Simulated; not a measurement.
The following input was run with an electronic-structure code.

```yaml
crystal:
  lattice:
    - [-2.0777256697, 2.0777256697, 4.8353414836]
    - [2.0777256697, -2.0777256697, 4.8353414836]
    - [2.0777256697, 2.0777256697, -4.8353414836]
  atoms:
    - { symbol: Ca, position: [0.0, 0.0, 0.0] }
    - { symbol: P, position: [0.61189868, 0.61189868, 0.0] }
    - { symbol: P, position: [0.38810132, 0.38810132, 0.0] }
    - { symbol: Pd, position: [0.75, 0.25, 0.5] }
    - { symbol: Pd, position: [0.25, 0.75, 0.5] }
basis:
  ecutwfc: 420
kpoints:
  mp_grid: { grid: [12, 12, 12] }
hamiltonian:
  xc: pbe
scf:
  occupations: { method: gaussian, width: 0.1 }
output:
  forces: true
  stress: true
  eigenvalues: true
relax:
  adjacent_minimum: "off"
  f_tol: 0.01
  max_steps: 40
```

Launched with
```bash
dft run input.yaml --threads 1 --pin off --max-ram 2560MiB --backend cpu --events-out ev --progress --plain --runs-dir out
```

Theory: DFT PBE, scalar-relativistic, plane waves, PAW.

Abridged output:

```
Warning: output.stress: scf.convergence.dr2_threshold = 1e-7 eV (the SCF's general default) is looser than the 5e-10 eV advised for a printed stress (1e-10 eV for each atom of the cell: 5). ...
Pseudopotentials: kind: paw
Pseudopotential: Ca, paw, valence charge 10, recommended cutoff 420 eV (normal)
Pseudopotential: P, paw, valence charge 5, recommended cutoff 420 eV (normal)
Pseudopotential: Pd, paw, valence charge 18, recommended cutoff 420 eV (normal)
Functional definition: PBE
Crystal: 5 atoms, lattice volume = 83.496 Å³
Basis set: ecut = 420 eV, 1653 PW (Γ), exchange–correlation on 80×80×80 points (8 copies of the dense FFT grid, shifted against one another)
Bands: 34, of which v1, the nominal top of the filled ones, is band 28 counted from 1 (27 counted from 0)
Symmetry: 16 space group operations
Space group: I4/mmm (ITA 139), of the structure as read, at distance tolerance 4.4e-5 Å
k-points: 163 of 1728
Initial density: superposition of atomic densities (neutral atoms: chi_scale 0, normalization atom), corrected by the library's trained network
Initial wavefunctions: pseudopotential atomic-orbital guess
Functional: x = pbe(κ = 0.804, μ = 0.21951497), c = pbe(β = 0.06672455)
SCF iter   1: F=—  HF=-17278.223713 eV  |F-HF|=—  |Δ(HF+E_count)|=         —  Δρ=1.60e-3  dr2=8.28e-4  ethr=1.77e-3  ⟨swp⟩=7.9  Hψ=26620  notcnv=0  defer=3
SCF iter   2: F=—  HF=-17278.224406 eV  |F-HF|=—  |Δ(HF+E_count)|=   6.93e-4  Δρ=9.15e-4  dr2=6.10e-4  ethr=1.48e-6  ⟨swp⟩=3.2  Hψ=12906  notcnv=0  defer=8
SCF iter   3: F=—  HF=-17278.224585 eV  |F-HF|=—  |Δ(HF+E_count)|=   1.79e-4  Δρ=4.33e-4  dr2=1.03e-4  ethr=1.09e-6  ⟨swp⟩=2.0  Hψ=7069  notcnv=0  defer=8
SCF iter   4: F=—  HF=-17278.224624 eV  |F-HF|=—  |Δ(HF+E_count)|=   3.88e-5  Δρ=1.82e-4  dr2=4.20e-5  ethr=1.84e-7  ⟨swp⟩=2.0  Hψ=9059  notcnv=0  defer=8
SCF iter   5: F=—  HF=-17278.224626 eV  |F-HF|=—  |Δ(HF+E_count)|=   1.93e-6  Δρ=4.18e-5  dr2=4.06e-6  ethr=7.50e-8  ⟨swp⟩=2.0  Hψ=6797  notcnv=0  defer=8
SCF iter   6: F=-17278.224625 eV  HF=-17278.224626 eV  |F-HF|=6.78e-7  |Δ(HF+E_count)|=   1.34e-7  Δρ=2.10e-5  dr2=9.07e-7  ethr=4.46e-9  ⟨swp⟩=8.8  Hψ=24888  notcnv=0
SCF 1 converged in 6 iterations: F = -17278.224625 eV  dr2 = 9.07e-7
relax step   1: F+E_penalty+E_count = -17278.22462532 eV  Δ(F+E_penalty+E_count) = +0.000e0 eV  max|allowed force component| = 1.437e-1 eV/Å  Δτ_max = 0.0000 Å  (6 SCF iters, dr2 threshold 2.50e-6 eV, accepted)
Initial density: handed on by an earlier stage of this run
Initial wavefunctions: those handed on with the density
SCF iter   1: F=—  HF=-17278.225287 eV  |F-HF|=—  |Δ(HF+E_count)|=         —  Δρ=2.39e-4  dr2=4.40e-5  ethr=6.44e-8  ⟨swp⟩=3.0  Hψ=18954  notcnv=0  defer=10
SCF iter   2: F=—  HF=-17278.225278 eV  |F-HF|=—  |Δ(HF+E_count)|=   9.09e-6  Δρ=1.24e-4  dr2=1.30e-5  ethr=6.44e-8  ⟨swp⟩=2.2  Hψ=7314  notcnv=0  defer=10
SCF iter   3: F=—  HF=-17278.225275 eV  |F-HF|=—  |Δ(HF+E_count)|=   3.24e-6  Δρ=4.95e-5  dr2=2.29e-6  ethr=2.33e-8  ⟨swp⟩=2.0  Hψ=7905  notcnv=0  defer=10
SCF iter   4: F=-17278.225274 eV  HF=-17278.225275 eV  |F-HF|=9.96e-9  |Δ(HF+E_count)|=   5.18e-7  Δρ=9.72e-6  dr2=9.53e-8  ethr=2.30e-9  ⟨swp⟩=9.3  Hψ=23233  notcnv=0
SCF 2 converged in 4 iterations: F = -17278.225274 eV  dr2 = 9.53e-8
relax step   2: F+E_penalty+E_count = -17278.22527449 eV  Δ(F+E_penalty+E_count) = -6.492e-4 eV  max|allowed force component| = 7.289e-2 eV/Å  Δτ_max = 0.0030 Å  (4 SCF iters, dr2 threshold 1.29e-6 eV, accepted)
SCF iter   1: F=—  HF=-17278.225516 eV  |F-HF|=—  |Δ(HF+E_count)|=         —  Δρ=2.40e-4  dr2=4.44e-5  ethr=8.37e-7  ⟨swp⟩=3.0  Hψ=12064  notcnv=0  defer=12
SCF iter   2: F=—  HF=-17278.225509 eV  |F-HF|=—  |Δ(HF+E_count)|=   7.25e-6  Δρ=1.28e-4  dr2=1.42e-5  ethr=7.93e-8  ⟨swp⟩=1.9  Hψ=8039  notcnv=0  defer=12
SCF iter   3: F=—  HF=-17278.225505 eV  |F-HF|=—  |Δ(HF+E_count)|=   3.61e-6  Δρ=5.52e-5  dr2=2.71e-6  ethr=2.54e-8  ⟨swp⟩=2.0  Hψ=7909  notcnv=0  defer=12
SCF iter   4: F=-17278.225505 eV  HF=-17278.225505 eV  |F-HF|=5.21e-9  |Δ(HF+E_count)|=   6.04e-7  Δρ=9.65e-6  dr2=6.44e-8  ethr=5.93e-10  ⟨swp⟩=7.9  Hψ=25916  notcnv=0
SCF 3 converged in 4 iterations: F = -17278.225505 eV  dr2 = 6.44e-8
relax step   3: F+E_penalty+E_count = -17278.22550482 eV  Δ(F+E_penalty+E_count) = -2.303e-4 eV  max|allowed force component| = 1.864e-3 eV/Å  Δτ_max = 0.0031 Å  (4 SCF iters, dr2 threshold 3.32e-7 eV, accepted)
SCF iter   1: F=—  HF=-17278.225505 eV  |F-HF|=—  |Δ(HF+E_count)|=         —  Δρ=9.65e-6  dr2=6.46e-8  ethr=1.15e-10  ⟨swp⟩=1.0  Hψ=14999  notcnv=0
SCF iter   2: F=-17278.225505 eV  HF=-17278.225505 eV  |F-HF|=6.84e-10  |Δ(HF+E_count)|=   2.88e-7  Δρ=6.30e-6  dr2=3.49e-8  ethr=1.15e-10  ⟨swp⟩=3.3  Hψ=13784  notcnv=0
SCF 4 converged in 2 iterations: F = -17278.225505 eV  dr2 = 3.49e-8
relax step   4: F+E_penalty+E_count = -17278.22550482 eV  Δ(F+E_penalty+E_count) = -3.249e-9 eV  max|allowed force component| = 1.857e-3 eV/Å  Δτ_max = 0.0000 Å  (2 SCF iters, accepted)
SCF converged after 2 iterations
Free energy (F): -17278.225505 eV
Harris-Foulkes:  -17278.225505 eV  (|F-HF|=6.84e-10)
Internal energy: -17278.216384 eV  (E = F + TS)
E sigma→0 (E₀):  -17278.220944 eV
Entropy (-TS):   -0.009121 eV (-1.824 meV/atom)
Fermi energy:    13.911757 eV
--- Per-component energies (eV) ---
  E_band       = -528.049270
  E_kinetic    = 1454.265600
  E_local      = -6029.123019  (includes V_loc(G=0)·N_el)
  E_nonlocal   = 563.467638
  E_hartree    = 2472.414149
  E_xc         = -602.012843
  E_vxc        = -722.114660  (∫ρ·V_xc dr)
  E_paw        = -9498.022240  (= ΣΔE_a)
  E_vpaw       = -739.376494  (= ΣTr[D̂ρ^β])
  E_aug_tail   = 0.000412  (compensation charges beyond the density's cutoff)
  E_ewald      = -5639.206082
  E_smearing   = -0.009121  (= −TS)
--- Forces (eV/Å), atoms counted from 1 ---
  atom   1  Ca     0.00000000     0.00000000     0.00000000
  atom   2  P      0.00000000     0.00000000     0.00185706
  atom   3  P      0.00000000     0.00000000    -0.00185706
  atom   4  Pd     0.00000000     0.00000000     0.00000000
  atom   5  Pd     0.00000000     0.00000000     0.00000000
--- Stress (GPa, compression-positive) ---
        1.946116       0.000000       0.000000
        0.000000       1.946116       0.000000
        0.000000       0.000000       1.919019
  P = ⅓ Tr σ = 1.9371 GPa (19.371 kbar)
--- Band table (eV; the first three rows and the last of 163) ---
  k-point 0: bands = ["-70.9966", "-70.9816", "-36.7908", "-36.7908", "-36.7688", "-36.7473", "-36.6905", "-36.6905", "-26.8928", "-7.9443", "-7.9393", "-7.9393", "0.4749", "3.9313", "6.6546", "8.2729", "8.2729", "9.0706", "9.9473", "10.2833", "10.2833", "10.8190", "11.1173", "11.6369", "12.5057", "12.5057", "12.6532", "13.7913", "13.7913", "14.4612", "16.0782", "17.3661", "17.7148", "18.4827"]
  k-point 1: bands = ["-70.9961", "-70.9821", "-36.7917", "-36.7835", "-36.7680", "-36.7480", "-36.6981", "-36.6899", "-26.8925", "-7.9444", "-7.9436", "-7.9423", "0.5384", "3.9421", "6.7441", "8.1441", "8.3245", "9.1620", "9.7464", "10.2010", "10.5758", "10.7822", "11.0695", "11.5304", "11.9042", "12.4174", "13.0512", "13.3209", "13.6157", "15.1272", "16.3026", "17.5539", "17.9172", "18.0724"]
  k-point 2: bands = ["-70.9947", "-70.9834", "-36.7939", "-36.7660", "-36.7635", "-36.7499", "-36.7189", "-36.6881", "-26.8915", "-7.9570", "-7.9505", "-7.9419", "0.7043", "3.9718", "6.9704", "7.9087", "8.4670", "9.3824", "9.5532", "9.8530", "10.6541", "10.9636", "11.0260", "11.2757", "11.3235", "12.1613", "12.7790", "13.2697", "13.3506", "16.1992", "16.6656", "17.6603", "17.7309", "18.8348"]
  k-point 162: bands = ["-70.9966", "-70.9816", "-36.7909", "-36.7909", "-36.7690", "-36.7472", "-36.6905", "-36.6905", "-26.8922", "-7.9567", "-7.9381", "-7.9381", "0.9750", "2.8454", "7.1592", "8.6648", "8.6648", "9.1033", "9.5113", "9.5113", "9.5769", "10.5642", "11.6453", "12.0400", "12.0400", "12.6530", "12.7909", "15.3985", "15.5027", "16.2725", "16.5453", "16.5453", "17.0581", "17.8773"]
--- Relaxed structure (4 steps of the walk, 4 accepted, 0 SCFs on fresh bases) ---
  F+E_penalty+E_count = -17278.22550482 eV   max|allowed force component| = 1.857e-3 eV/Å
  atoms:
    - { symbol: Ca, position: [0.0, 0.0, 0.0] }
    - { symbol: P, position: [0.61252910, 0.61252910, 0.0] }
    - { symbol: P, position: [0.38747089, 0.38747089, 0.0] }
    - { symbol: Pd, position: [0.75000000, 0.24999999, 0.50000000] }
    - { symbol: Pd, position: [0.24999999, 0.75000000, 0.50000000] }
```

The relaxation met its thresholds.

The run took 57 s on 1 thread of Intel(R) Xeon(R) Platinum 8488C (Sapphire Rapids) (shared host), peak memory 0.66 GiB.